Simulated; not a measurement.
# Ta2C (P-3m1): equation of state

How stiff is Ta2C in PBE, and what volume does it want? The cell is scaled to several volumes.

Program: an electronic-structure code. These are calculated values, not measurements. Logs are shortened: lines on timing, memory, paths and dates and some standing lists are left out, and cuts for length are marked.

### 1 The crystal as given

Symmetry: P-3m1, No. 164, trigonal system. The conventional cell has a = 3.106 Å, b = 3.106 Å, c = 4.946 Å, α = 90.00°, β = 90.00°, γ = 120.00°. Ta (site symmetry 3m) is surrounded by 3 C at 2.18 Å. Around C (site symmetry -3m) lie 6 Ta at 2.18 Å.

### 2 Equation of state, PBE

Potentials or basis: all-electron LAPW, scalar-relativistic.

No new run: the results of the series are fitted here.

What came out:

```yaml
Equilibrium_volume: 13.97 Å³/atom
Bulk_modulus_at_fixed_shape_and_positions: 272 GPa
Pressure_derivative_of_the_bulk_modulus: 4.1
```

Energy against volume, from the lowest point:
| volume (Å³/atom) | energy (meV/atom) |
| --- | --- |
| 12.948 | 72.23 |
| 13.223 | 37.11 |
| 13.499 | 14.12 |
| 13.774 | 2.10 |
| 14.050 | 0.00 |
| 14.325 | 6.86 |
| 14.601 | 21.81 |

Caveat: the cell was scaled at fixed shape and fractional positions, which overstates the stiffness of a crystal with free parameters, most of all of layers and chains.

The PBE equation of state behind this (3 atoms in its input) took 74 s on 2 threads of AMD EPYC 9R45 (Zen 5). The host was shared, so the time is rough. The program was a development build.
